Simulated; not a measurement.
One structure, 8 elements: TiPt3, VPt3, MnPt3, FePt3, NiPt3, CuPt3, ZnPt3, GaPt3

Plane-wave DFT with scalar-relativistic PAW potentials, cutoff 420 eV, Γ-centred meshes chosen by cell and gap, Gaussian smearing with energies taken to zero width. Every cell was relaxed (cell and atoms) in a run of its own, within the symmetry of its start. Functional: PBEsol.

All members share space group Pm-3m and the same sites; only the element on one set of sites changes (Ti, V, Mn, Fe, Ni, Cu, Zn, Ga). Members needn't be the stable form of their composition. Energies over the elements, where given, are against the elements' standard states in the same functional (H₂, N₂, O₂ and halogens uncorrected, Hg as a solid). The first member:

Space group Pm-3m (No. 221). a = 3.899 Å, b = 3.899 Å, c = 3.899 Å, α = 90.00°, β = 90.00°, γ = 90.00°
```
atom site symmetry x y z
  Ti    1a m-3m  0.0000  0.0000  0.0000
  Pt    3c    4/mm.m  0.0000  0.5000  0.5000
```

```csv
compound,V (Å³/atom),a (Å),energy over elements (eV/atom),largest moment (μB)
TiPt3,14.82,3.899,-0.883,no spin
VPt3,14.49,3.870,-0.448,1.37
FePt3,14.37,3.859,-0.173,3.26
NiPt3,13.98,3.824,-0.061,0.64
CuPt3,14.18,3.842,-0.107,no spin
ZnPt3,14.54,3.875,-0.322,no spin
GaPt3,14.72,3.890,-0.452,no spin
```

Problem. Predict the member with Mn.

Solution. V (Å³/atom) 14.52, a (Å) 3.873, energy over elements (eV/atom) -0.294, largest moment (μB) 3.70. Interpolating linearly in position along the row between V and Fe would give 14.41 Å³/atom (0.8 % too small), with -0.265 eV/atom over the elements. Over the whole series the volume has no steady trend along the row (least for Ni); all are metallic on the mesh; binding against the elements is strongest for Ti. A least volume inside the transition series is what filling first bonding and then antibonding d states gives. Moments appear for V, Mn, Fe, Ni, and a moment swells a cell.

Spin-orbit coupling is left out, which matters for the bands of heavy elements. Magnetic cells started from one order each; another order can shift an energy by tens of meV per atom.

Time and hardware: 17 timed runs behind this took 0.83 s to 3.1 min of wall time each (median 28 s), on 1 to 8 threads of various Arm Neoverse and Intel Xeon processors (where recorded). Launch command of the longest: `dft run input.yaml --threads 1 --pin off --max-ram 2560MiB --backend cpu --events-out ev --progress --plain --runs-dir out`. Some hosts were shared with other jobs. The program was a development build.
